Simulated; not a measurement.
This log comes from an electronic-structure code, run on a 7-atom cell of ZnGa2Te4 (I-4) from a materials database. The input holds the cell as the database lists it.

The cell given to it:
```
CELL_PARAMETERS angstrom
-3.00687 3.00687 5.96170
3.00687 -3.00687 5.96170
3.00687 3.00687 -5.96170
ATOMIC_POSITIONS crystal
Zn 0.00000 0.00000 0.00000
Ga 0.50000 0.50000 0.00000
Ga 0.25000 0.75000 0.50000
Te 0.39752 0.89437 0.02698
Te 0.10563 0.13261 0.50315
Te 0.62946 0.60248 0.49685
Te 0.86739 0.37054 0.97302
```

Abridged output:
```
Pseudopotential: Zn, paw, valence charge 12, recommended cutoff 420 eV (normal)
Pseudopotential: Ga, paw, valence charge 13, recommended cutoff 420 eV (normal)
Pseudopotential: Te, paw, valence charge 16, recommended cutoff 420 eV (normal)
Functional definition: PBE
Crystal: 7 atoms, lattice volume = 215.605 Å³
Basis set: ecut = 420 eV, 4187 PW (Γ)
Bands: 62, of which v1, the nominal top of the filled ones, is band 51 counted from 1 (50 counted from 0)
Symmetry: 4 space group operations
Space group: I-4 (ITA 82)
k-points: 36 of 216 (time reversal used)
preconditioner: auto → Resta (q_TF=auto, 2.408 Å⁻¹)  ε∞=3.6  [insulator: Δε(μ)=1.132 eV  σ=0.020 eV  ℏωp=19.9 eV]
SCF 1 converged in 8 iterations: F = -38807.550106 eV  dr2 = 9.88e-9
relax step 1: F+E_penalty+E_count = -38807.55010642 eV  max|allowed force component| = 1.593e-1 eV/Å  Δτ_max = 0.0000 Å  P = +1.422 GPa  Ω = 215.605 Å³
SCF 2 converged in 6 iterations: F = -38807.564896 eV  dr2 = 4.45e-7
relax step 2: F+E_penalty+E_count = -38807.56489649 eV  max|allowed force component| = 1.421e-1 eV/Å  Δτ_max = 0.0551 Å  P = -0.691 GPa  Ω = 222.768 Å³
SCF 3 converged in 7 iterations: F = -38807.580454 eV  dr2 = 6.43e-8
relax step 3: F+E_penalty+E_count = -38807.58045406 eV  max|allowed force component| = 2.670e-2 eV/Å  Δτ_max = 0.0458 Å  P = -0.144 GPa  Ω = 222.811 Å³
SCF 4 converged in 7 iterations: F = -38807.581951 eV  dr2 = 1.13e-8
relax step 4: F+E_penalty+E_count = -38807.58195083 eV  max|allowed force component| = 4.832e-3 eV/Å  Δτ_max = 0.0115 Å  P = +0.032 GPa  Ω = 221.108 Å³
SCF 5 converged in 8 iterations: F = -38807.583079 eV  dr2 = 2.83e-11
relax step 5: F+E_penalty+E_count = -38807.58307898 eV  max|allowed force component| = 4.857e-3 eV/Å  Δτ_max = 0.0000 Å  P = +0.030 GPa  Ω = 221.108 Å³  (SCF on a basis re-selected at this cell)
SCF converged after 8 iterations
Free energy (F): -38807.583079 eV
Fermi energy:    7.092391 eV
--- Per-component energies (eV) ---
  E_band       = -1292.089025
  E_kinetic    = 1080.469359
  E_local      = -12024.993316
  E_nonlocal   = 222.882966
  E_hartree    = 6375.917981
  E_xc         = -769.555660
  E_vxc        = -580.366966
  E_paw        = -24456.344581
  E_vpaw       = -2741.915743
  E_ewald      = -9235.958525
--- Forces (eV/Å), atoms counted from 1 ---
  atom   1  Zn      0.00000      0.00000      0.00000
  atom   2  Ga      0.00000      0.00000      0.00000
  atom   3  Ga      0.00000      0.00000      0.00000
  atom   4  Te      0.00367      0.00332    -0.00486
  atom   5  Te      0.00332    -0.00367      0.00486
  atom   6  Te    -0.00332      0.00367      0.00486
  atom   7  Te    -0.00367    -0.00332    -0.00486
--- Stress (GPa, compression-positive) ---
        0.035862       0.000000       0.000000
        0.000000       0.035862       0.000000
        0.000000       0.000000       0.019593
  P = ⅓ Tr σ = 0.0304 GPa (0.304 kbar)
--- Relaxed structure (4 steps of the walk, 4 accepted, 1 SCFs on fresh bases) ---
  F+E_penalty+E_count = -38807.58307898 eV   max|allowed force component| = 4.857e-3 eV/Å
  cell:  # Å, volume = 221.1077 Å³
    - [-3.032583, 3.032583, 6.010609]
    - [3.032583, -3.032583, 6.010609]
    - [3.032583, 3.032583, -6.010609]
  atoms:
    - { symbol: Zn, position: [0.000000, 0.000000, 0.000000] }
    - { symbol: Ga, position: [0.500000, 0.500000, 0.000000] }
    - { symbol: Ga, position: [0.250000, 0.750000, 0.500000] }
    - { symbol: Te, position: [0.400175, 0.897555, 0.030977] }
    - { symbol: Te, position: [0.102445, 0.133422, 0.502621] }
    - { symbol: Te, position: [0.630802, 0.599825, 0.497379] }
    - { symbol: Te, position: [0.866578, 0.369198, 0.969023] }
```

Question: Reconstruct the input.

Answer:
```yaml
crystal:
  # lattice and atoms as above
kpoints:
  mp_grid: { grid: [6, 6, 6] }
hamiltonian:
  xc: pbe
scf:
  occupations: { method: fermi_dirac, width: 0.02 }
relax:
  f_tol: 0.005
  cell: {}
```
The relax steps with a changing cell volume need the relax block with cell. Keys that aren't typed take their defaults; thresholds and the kind of smearing can't be read off these lines.

Run as `dft run input.yaml --threads 4 --pin off --max-ram 5529MiB --backend cpu --events-out ev --progress --plain --runs-dir out`.

Question: What wall time did it need on 4 threads of Arm Neoverse V2 (shared host), and what peak of host memory did it reach?

Answer: About 45 s, with a peak of 0.85 GiB.

No spin polarisation and no zero-point or thermal motion.
